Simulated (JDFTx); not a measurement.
# TaC in JDFTx: convergence with smearing width

Input of the first run (smearing width 0.3 eV); the others differ in this setting and in those tied to it:

Contents of TaC.in:

```
include TaC.lattice
coords-type Lattice
include TaC.ionpos

ion-species pseudo/Ta.upf
ion-species pseudo/C.upf
elec-cutoff 66 528
elec-ex-corr lda-PW
kpoint-folding 4 4 4
elec-smearing Fermi 0.011024797
elec-n-bands 22
electronic-SCF nIterations 100 energyDiffThreshold 1e-09
electronic-minimize nIterations 30 energyDiffThreshold 1e-7
forces-output-coords Cartesian

dump-name run.$VAR
dump End Ecomponents EigStats BandEigs Kpoints Forces Stress
```

Contents of TaC.lattice:

```
lattice \
    0.0000000000     4.2008611750     4.2008611750 \
    4.2008611750     0.0000000000     4.2008611750 \
    4.2008611750     4.2008611750     0.0000000000
```

The input TaC.ionpos:

```
ion Ta     0.0103840000    -0.0111350000    -0.0166860000 1
ion C      0.4947630000     0.4954650000     0.5065530000 1
```

Potentials or basis: PseudoDojo-SR-LDA-0.4.1-stringent.

Launch:

```bash
$ jdftx -c 1 -i TaC.in -o TaC.out
```

The cell isn't the ideal one: atoms moved at random, drawn with an rms of 0.05 Å.

Hardware: 1 thread of Intel(R) Xeon(R) 6975P-C (Granite Rapids), on a shared host.

The values tried are 0.3 eV, 0.2 eV, 0.15 eV, 0.1 eV, 0.05 eV, 0.025 eV, 0.01 eV, loosest first. From which on does the pressure stay within 0.1 GPa of the tightest run that finished?

From 0.15 eV on.

| smearing width | energy less the tightest run, at zero smearing (meV/atom) | pressure (GPa) | largest force (eV/Å) | SCF cycles | CPU time (s) | peak memory (GiB) |
| --- | --- | --- | --- | --- | --- | --- |
| 0.3 eV | -6.73 | -5.30 | 0.760 | 12 | 71 | 0.18 |
| 0.2 eV | -5.31 | -5.74 | 0.753 | 12 | 74 | 0.18 |
| 0.15 eV | -5.04 | -5.91 | 0.738 | 12 | 73 | 0.18 |
| 0.1 eV | -3.68 | -5.98 | 0.693 | 12 | 72 | 0.18 |
| 0.05 eV | -1.56 | -5.98 | 0.607 | 12 | 100 | 0.18 |
| 0.025 eV | -0.57 | -5.98 | 0.577 | 12 | 120 | 0.18 |
| 0.01 eV | 0.00 | -5.98 | 0.561 | 12 | 120 | 0.18 |

Against the tightest run, the energy stays within 1 meV/atom from 0.025 eV on. Not settled before the last step: the largest force (to 0.005 eV/Å). Narrower smearing needs a denser k mesh, so at a fixed mesh the narrowest width isn't the most accurate. The tightest run that finished is the yardstick and may itself not be fully converged.

Caveat, for the tightest run too: the k mesh is coarse (spacing up to 0.61 Å⁻¹), so the values aren't converged. The run has no spin-orbit coupling, so splittings on Ta are missing.
